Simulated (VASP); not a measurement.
Runs of VASP 6.6.1 on CsMg3. It takes space group Pmm2 (No. 25, orthorhombic). The conventional cell has a = 3.753 Å, b = 4.901 Å, c = 8.435 Å, α = 90.00°, β = 90.00°, γ = 90.00°. Cs (site symmetry mm2) has 2 Cs at 3.75 Å and 6 Mg at 4.05 to 4.09 Å as nearest neighbours. Mg (site symmetry mm2) has 6 Mg at 3.15 to 3.17 Å as nearest neighbours. Mg (site symmetry mm2) is surrounded by 4 Mg at 3.05 to 3.15 Å. Mg (site symmetry mm2) is surrounded by 6 Mg at 3.05 to 3.17 Å. The cell comes from a database or a generator and needn't be the stable form of this composition.

| level | potentials or basis | gap on the mesh (eV) | pressure (GPa) | relaxed volume (Å³/atom) | largest force (eV/Å) |
| --- | --- | --- | --- | --- | --- |
| BLYP | VASP PAW PBE potentials, release 64 (Cs_sv, Mg) | none | 0.0 | 42.08 | 0.02 |
| PBEsol | VASP PAW PBE potentials, release 64 (Cs_sv, Mg) | none | 0.0 | 35.96 | 0.01 |
| optB88-vdW | VASP PAW PBE potentials, release 64 (Cs_sv, Mg) | none | 0.0 | (b) | 0.01 |
| AM05 | VASP PAW PBE potentials, release 64 (Cs_sv, Mg) | none | 0.0 | 36.45 | 0.02 |
| LDA | VASP PAW LDA potentials, release 64 (Cs_sv, Mg) | none | 0.0 | (a) | 0.01 |

Alike in all rows: task relaxation of cell and atoms; no spin polarisation; cell relaxed; k mesh 5 × 5 × 3; cutoff (eV) 600; smearing fermi-dirac 0.05 eV.

Q: Estimate the missing entries.

A: (a) 33.62; (b) 37.32.

Caveats: the PAW data sets were made with another functional, which shifts forces and pressure a little (some runs).

A k mesh can miss the band edges, and the runs leave out spin-orbit coupling on Cs.

A gap of «none» marks a metal or a gap under the smearing width.

Not every run made on this cell is shown here.

Wall times with 4 atoms in the input: LDA cell relaxation, 2 min; PBEsol cell relaxation, 3 min; BLYP cell relaxation, 3.5 min; AM05 cell relaxation, 4.2 min; optB88-vdW cell relaxation, 16 min. They ran on one MPI rank of Intel Xeon 6975P-C (Granite Rapids). Launch command: `mpirun -np 1 vasp_std > vasp.out`. This isn't a like-for-like benchmark. The hosts were shared with other jobs, which can slow a run.
